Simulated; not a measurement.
# GeAs: squeezing one contact

An exercise on one series of results from a longer session: the logs are not shown, and one member is left open.

Program: an electronic-structure code. Level of theory: DFT, PBE, PAW with the program's default frozen-core files, scalar-relativistic. These are calculated values, not measurements.

2 further runs of the same task are left out: 2 that didn't finish.

### The system as given

The structure is tetragonal, space group I4mm (No. 107). Conventional cell: a = 3.715 Å, b = 3.715 Å, c = 5.832 Å, α = 90.00°, β = 90.00°, γ = 90.00°. Around Ge (site symmetry 4mm) lie 5 As at 2.41 to 2.67 Å. As (site symmetry 4mm) has 5 Ge at 2.41 to 2.67 Å as nearest neighbours.

Coordinates:

```
Ge As
1.0
    -1.85750    1.85750    2.91600
     1.85750   -1.85750    2.91600
     1.85750    1.85750   -2.91600
Ge As
1 1
Direct
  0.00000 0.00000 0.00000
  0.41400 0.41400 0.00000
```

Atoms are numbered in the order of the input: Ge1, As2.

Set-up of the first run:

File input.yaml:

```yaml
crystal:
  lattice:
    - [-1.8575, 1.8575, 2.916]
    - [1.8575, -1.8575, 2.916]
    - [1.8575, 1.8575, -2.916]
  atoms:
    - { symbol: Ge, position: [0.0, 0.0, 0.0] }
    - { symbol: As, position: [0.414, 0.414, 0.0] }
kpoints:
  mp_grid: { grid: [11, 11, 11] }
scf:
  occupations: { method: fermi_dirac, width: 0.05 }
hamiltonian:
  xc: pbe
  pseudopotentials: { kind: paw }
output:
  forces: true
  stress: true
  eigenvalues: true
  efg: { contact_densities: true }
  populations: true
```

The run is started by

```console
$ dft run input.yaml --threads 1 --pin off --max-ram 2048MiB --backend cpu --events-out ev --progress --plain --runs-dir out
```

Among the steps run: Shortest bond scaled by 1, PAW; Shortest bond scaled by 0.94, PAW; Shortest bond scaled by 0.88, PAW; Shortest bond scaled by 0.7, PAW; Shortest bond scaled by 0.58, PAW; Shortest bond scaled by 0.58, PAW (partial_waves polarizable).

One table of the session follows, with a row left open; its other results are not shown here.

```
                         method  length (Å)  F from the given length (eV/cell)  force along the bond (eV/Å)  pressure (GPa)  largest force (eV/Å)
                            PAW       1.400                             22.228                       87.781          168.53                87.781
                            PAW       1.690                                  ?                            ?               ?                     ?
                            PAW       2.125                              0.786                        5.346           13.17                 5.346
                            PAW       2.270                              0.224                        2.554            7.00                 2.554
                            PAW       2.414                              0.000                        0.692            3.61                 0.692
PAW (partial_waves polarizable)       1.400                                  –                       87.264          167.57                87.264
```

**Question.** Estimate the row for PAW, 1.690.

The run gave: F from the given length (eV/cell): 6.945; force along the bond (eV/Å): 28.824; pressure (GPa): 65.54; largest force (eV/Å): 28.824.

Time and hardware: 5 timed runs behind this (inputs of 2 atoms) took 11 to 17 s of wall time each (median 15 s), on one thread of Arm Neoverse V1. The hosts were shared, so the times are rough. The program was a development build.
